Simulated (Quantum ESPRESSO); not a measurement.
**RbCl under changes of volume**

One of the cells (30.488 Å³/atom); the others are scaled copies at fixed shape and fractional positions:

```
CELL_PARAMETERS angstrom
3.93597 0.00000 0.00000
0.00000 3.93597 0.00000
0.00000 0.00000 3.93597
ATOMIC_POSITIONS crystal
Rb 0.00000 0.00000 0.00000
Cl 0.50000 0.50000 0.50000
```

Measurements of this composition are mostly on another form, of space group No. 225.

```yaml
Program: Quantum ESPRESSO 7.5
Functional: PBE
Potentials_or_basis: SSSP 1.3 efficiency PBE
Cutoff: 816 eV
Density_cutoff: 5987 eV
k_mesh: 7 × 7 × 7
Occupations: fermi-dirac, width 0.05 eV
Spin: no spin polarisation
```

```tsv
volume (Å³/atom)	energy over the lowest point (meV/atom)	pressure (GPa)	gap on the mesh (eV)
28.658	23.04	2.4	5.28
29.268	14.83	1.9	5.18
29.878	8.64	1.4	5.08
30.488	4.25	0.9	4.99
31.098	?	?	?
31.707	0.09	0.2	4.81
32.317	0.00	-0.1	4.73
```

Task: What does the run at 31.098 Å³/atom give?

Result: Energy over the lowest point 1.45 meV/atom; pressure 0.5 GPa; gap on the mesh 4.90 eV.

Worked out: A Birch-Murnaghan fit of order 3 (a polynomial in V^(-2/3)) to the other rows has its minimum at 32.06 Å³/atom with B0 = V·E''(V) = 16.4 GPa and B' = 5.0. It gives 1.46 meV/atom at 31.098 Å³/atom, against the run's 1.45, and -dE/dV = 0.5 GPa, against 0.5. A straight line through the other rows of the gap, of slope -4.58 eV per unit of ln V, gives 4.90 eV, against the run's 4.90.

Energies are extrapolated to zero smearing.

Caveats: an odd mesh through Γ misses points on the zone boundary, where band edges often lie. Spin-orbit coupling on Rb is left out.

Timing: 7 timed runs behind this (PBE single point; inputs of 2 atoms) took 13 to 18 s of wall time each (median 16 s), on one thread of Intel Xeon Platinum 8488C (Sapphire Rapids). Launch command: `OMP_NUM_THREADS=1 pw.x -in pw.in > pw.out`. The hosts were shared with other jobs.
